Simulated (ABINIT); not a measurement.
Write the native input for ABINIT 10.8.3 (patched build) that does the following.

| Quantity | Value |
| --- | --- |
| Task | equation of state |
| Functional | PBE |
| Potentials or basis | JTH PAW PBE v2.0 |
| Cutoff | 707 eV |
| k mesh | 10 × 10 × 6 |
| Occupations | fermi-dirac, width 0.05 eV |
| Spin | no spin polarisation |
| Fine-grid cutoff | 1306.15 eV |
| Exchange and correlation inside the PAW spheres | full angular mesh (pawxcdev 0, this build's default; the released program takes 1) |

Crystal: Ta2N.

```
CELL_PARAMETERS angstrom
3.11286 0.00000 0.00000
-1.55643 2.69582 0.00000
0.00000 0.00000 4.86984
ATOMIC_POSITIONS crystal
Ta 0.33333 0.66667 0.25471
Ta 0.66667 0.33333 0.74529
N 0.00000 0.00000 0.00000
```

The cell comes from a database or a generator and needn't be the stable form of this composition.

The input as run:

run.abi

```
# Datasets: one volume each
ndtset 7
getwfk -1
scalecart1 3*0.9795861087
scalecart2 3*0.9864848297
scalecart3 3*0.9932883884
scalecart4 3*1.0000000000
scalecart5 3*1.0066227096
scalecart6 3*1.0131594038
scalecart7 3*1.0196128224

# Pseudopotentials
pp_dirpath "./"
pseudos "Ta.GGA_PBE-JTH.xml, N.GGA_PBE-JTH.xml"

# Structure
acell 3*1.0 Angstrom
rprim
     3.1128615060     0.0000000000     0.0000000000
    -1.5564307530     2.6958171426     0.0000000000
     0.0000000000     0.0000000000     4.8698410000
ntypat 2
znucl 73 7
natom 3
typat 1 1 2
xred
     0.3333333333     0.6666666667     0.2547110000
     0.6666666667     0.3333333333     0.7452890000
     0.0000000000     0.0000000000     0.0000000000

# Plane-wave basis
ecut 26.0
pawecutdg 48.0

# k points
kptopt 1
ngkpt 10 10 6
nshiftk 1
shiftk 0.0 0.0 0.0

# Exchange and correlation
ixc 11

# Bands and occupations
nband 20
occopt 3
tsmear 0.05 eV

# SCF cycle
nstep 100
tolvrs 1.0e-9

# Output
iomode 3
prtwf 1
prtden 0
prteig 0
prtebands 0
enunit 1
```

Potentials or basis: JTH PAW PBE v2.0.

Run with:

```bash
$ abinit run.abi > log 2>&1
```

Results of the run:

| Item | Value |
| --- | --- |
| Equilibrium volume | 13.56 Å³/atom |
| Bulk modulus at fixed shape and positions | 282 GPa |
| Pressure derivative of the bulk modulus | 4.3 |

Caveat: pressures at fixed basis lie under the slope of the energies; the cell was scaled at fixed shape and fractional positions, which overstates the stiffness of a crystal with free parameters, most of all of layers and chains.

Run time: 9.6 min on 1 thread of Arm Neoverse V1, with other jobs on the host, peak memory 0.22 GiB.
